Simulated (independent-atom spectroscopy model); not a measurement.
Line intensities are computed for a thin foil, without absorption or detector efficiency. Only a fixed set of main lines is modelled (Kα, Kβ; from Sc Lℓ, Lη, Lα, Lβ1-4,6,15, Lγ1-3; from Gd Mα and Mβ, which are rough), and Siegbahn partners within 80 eV are merged at their weighted mean. Lines under 0.5 % are left out. Conditions: 120 keV beam, spectrum up to 20 keV.

Question: Every element of the compound shows at least one peak. Which elements are present, and in what ratio?

```
energy (keV)  relative intensity
       1.037                 2.9
       1.068                 1.1
       1.188                58.9
       1.219                24.9
       1.291                 3.2
       1.582               100.0
       1.633                27.8
       2.121                88.9
       2.203                47.6
       6.753                 2.3
       7.650                51.0
       7.857                0.59
       8.494                 2.7
       8.607                 4.2
       8.709                21.8
       8.738                0.54
       8.847                 5.5
       9.048                 8.8
       9.628                 5.4
       9.713                47.6
       9.876                44.2
      10.144                 3.9
      10.309                0.50
      10.490                 2.4
      10.980                 6.3
      11.160                0.65
      11.205                 2.4
      11.443                18.5
      11.583                 9.9
      11.610                 2.7
      13.382                 3.7
      13.709                0.60
      13.807                0.75
```

In this model the signal per atom, relative to the largest, is 0.589 for the peak at 1.188, 1.00 for the peak at 1.582, 0.889 for the peak at 2.121.

Answer: LuGeAu. Assignments: 1.037 Ge Lℓ, 1.068 Ge Lη, 1.188 Ge Lα1,2, 1.219 Ge Lβ1, 1.291 Ge Lβ3,4, 1.582 Lu Mα1,2, 1.633 Lu Mβ, 2.121 Au Mα1,2, 2.203 Au Mβ, 6.753 Lu Lℓ, 7.650 Lu Lα1,2, 7.857 Lu Lη, 8.494 Au Lℓ, 8.607 Lu Lβ4, 8.709 Lu Lβ1, 8.738 Lu Lβ6, 8.847 Lu Lβ3, 9.048 Lu Lβ2,15, 9.628 Au Lα2, 9.713 Au Lα1, 9.876 Ge Kα1,2, 10.144 Lu Lγ1, 10.309 Au Lη, 10.490 Lu Lγ2,3, 10.980 Ge Kβ1,3, 11.160 Au Lβ6, 11.205 Au Lβ4, 11.443 Au Lβ1, 11.583 Au Lβ2,15, 11.610 Au Lβ3, 13.382 Au Lγ1, 13.709 Au Lγ2, 13.807 Au Lγ3. Intensity over signal per atom gives Ge 58.9/0.589 ≈ 100, Lu 100.0/1.00 ≈ 100, Au 88.9/0.889 ≈ 100, in the ratio 1 : 1 : 1.
